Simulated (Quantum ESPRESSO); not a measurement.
**CaZn2Sb2 under changes of volume**

One of the cells (25.497 Å³/atom); the others are scaled copies at fixed shape and fractional positions:

```
Sb Zn Ca
1.0
     4.44100    0.00000    0.00000
    -2.22050    3.84602    0.00000
     0.00000    0.00000    7.46400
Sb Zn Ca
2 2 1
Direct
  0.66667 0.33333 0.74290
  0.33333 0.66667 0.25710
  0.66667 0.33333 0.36930
  0.33333 0.66667 0.63070
  0.00000 0.00000 0.00000
```

| Property | Result |
| --- | --- |
| Program | Quantum ESPRESSO 7.5 |
| Functional | LDA |
| Potentials or basis | GBRV 1.5 LDA |
| Cutoff | 612 eV |
| Density cutoff | 4898 eV |
| k mesh | 7 × 7 × 4 |
| Occupations | fermi-dirac, width 0.05 eV |
| Spin | no spin polarisation |

```csv
volume (Å³/atom),energy over the lowest point (meV/atom),pressure (GPa),largest force (eV/Å)
23.967,0.00,-0.5,0.042
24.477,2.53,-1.7,0.031
24.987,8.54,-2.7,0.098
25.497,17.74,-3.7,0.158
26.007,29.69,-4.5,0.212
26.517,?,?,?
27.027,60.68,-5.9,0.304
```

Task: What does the run at 26.517 Å³/atom give?

Result: Energy over the lowest point 44.11 meV/atom; pressure -5.2 GPa; largest force 0.261 eV/Å.

Worked out: A Birch-Murnaghan fit of order 3 (a polynomial in V^(-2/3)) to the other rows has its minimum at 23.89 Å³/atom, just outside them, with B0 = V·E''(V) = 60 GPa and B' = 4.7 at fixed shape and positions, which overstates the stiffness. It gives 44.10 meV/atom at 26.517 Å³/atom, against the run's 44.11, and -dE/dV = -4.9 GPa, against -5.2.

Energies are extrapolated to zero smearing.

Time and hardware: 7 timed runs behind this (LDA single point; inputs of 5 atoms) needed 1.9 to 2.2 min of wall time each (median 2.1 min), on 2 MPI ranks of Arm Neoverse V1. Launch command: `OMP_NUM_THREADS=1 mpirun -n 2 pw.x -nk 2 -in pw.in > pw.out`. The hosts were shared with other jobs, which can slow a run.
